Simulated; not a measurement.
# A series in volume scale on In

Results calculated with an electronic-structure code, not measured. Periodic Kohn-Sham DFT of a crystal at fixed atoms, scaled to volume_scale times the given cell; pressure positive in compression, energy less spherical unpolarised free atoms, largest_vzz the field gradient of largest size among the nuclei.

The cell before it is scaled or strained (space group R-3m, No. 166):
```
cell vectors (Å)
   1.6696     0.9640     8.2075
  -1.6696     0.9640     8.2075
   0.0000    -1.9279     8.2075
atoms (fractions of the cell vectors)
In  0.00000  0.00000  0.00000
In  0.77801  0.77801  0.77801
In  0.22199  0.22199  0.22199
```

Settings of every row: method all-electron LAPW; functional PBE; relativity scalar; k mesh 14x14x14; filling fermi-dirac; smearing width 0.05 eV; basis error target 0.5 meV/atom; nucleus gaussian.

Atom start moment: 0 on all atoms.

Limits: the cell comes from a prototype or a list of computed structures and needn't be the stable phase.

```
row  volume scale  V (Å³/atom)  pressure (GPa)  energy less free atoms (eV/atom)
  1          0.94       24.834           4.808                           -2.5062
  2          0.96       25.362           3.651                           -2.5201
  3          0.98       25.891               ?                                 ?
  4          0.99       26.155           2.151                           -2.5343
  5             1       26.419           1.706                           -2.5375
  6          1.01       26.683           1.287                           -2.5399
  7          1.02       26.947           0.892                           -2.5417
  8          1.04       27.476           0.167                           -2.5434
  9          1.06       28.004          -0.478                           -2.5429
```

Question: what pressure and energy less free atoms should row 3 give?

Worked fit of pressure. Take u = (V_r/V)^(2/3) − 1 with V_r = 26.551 Å³ an atom, which is twice the finite (Eulerian) strain; such expansions in the strain, on which the Birch-Murnaghan equation of state is built, carry the rest volume and the bulk modulus. The shown rows have u = 0.04558, 0.03101, 0.01007, 0.00333, -0.0033, -0.00982, -0.02257, -0.0349. Least squares give pressure = 1.4937 + 63.189 × u + 199.32 × u² + 212 × u³ GPa; a parabola predicts inner rows, each left out in turn, worse (root mean square 0.0033 against 0.00054 GPa). The rows lie off it by 0.000, 0.000, 0.001, 0.000, 0.000, 0.000, 0.000, 0.000. The pressure vanishes at u = -0.0257, or V = 27.61 Å³ an atom, and there the bulk modulus at fixed shape and fractions is B = −V dP/dV = (2/3)(1 + u) dP/du = 34.7 GPa. Letting shape and atoms relax would as a rule lower it, by much in layered, chain or molecular crystals. The withheld row has u = 0.01692, so the fit gives 1.4937 + 63.189 × (0.01692) + 199.32 × (0.01692)² + 212 × (0.01692)³ = 2.621 GPa.

The calculation gave 2.622 GPa. The fit lies 0.001 GPa (0.019 % of the column's range) below it, one unit of the last digit.

Worked fit of energy less free atoms. Take u = (V_r/V)^(2/3) − 1 with V_r = 26.551 Å³ an atom, which is twice the finite (Eulerian) strain; such expansions in the strain, on which the Birch-Murnaghan equation of state is built, carry the rest volume and the bulk modulus. The shown rows have u = 0.04558, 0.03101, 0.01007, 0.00333, -0.0033, -0.00982, -0.02257, -0.0349. Least squares give energy less free atoms = −2.53878 + 0.369 × u + 7.364 × u² + 4.9 × u³ eV/atom; a parabola predicts inner rows, each left out in turn, worse (root mean square 7.8e-05 against 2.4e-05 eV/atom). All shown rows lie on it to the printed digit. Its lowest point lies at u = -0.0257, or V = 27.61 Å³ an atom, and the curvature there gives the bulk modulus at fixed shape and fractions, B = (4/9)(1 + u)² E″(u)/V = 34.2 GPa. Letting shape and atoms relax would as a rule lower it, by much in layered, chain or molecular crystals. The withheld row has u = 0.01692, so the fit gives −2.53878 + 0.369 × (0.01692) + 7.364 × (0.01692)² + 4.9 × (0.01692)³ = -2.5304 eV/atom.

The calculation gave -2.5304 eV/atom. The fit meets it to the printed digit.

Time and hardware: 9 timed runs behind this (inputs of 3 atoms) took 70 s to 2.7 min of wall time each (median 2.3 min), on one thread of various AMD EPYC, Arm Neoverse and Intel Xeon processors. Launch command: `dft run input.yaml --threads 1 --pin off --max-ram 6144MiB --backend cpu --events-out ev --progress --plain --runs-dir out`. The hosts were shared, so the times are rough. The program was a development build.
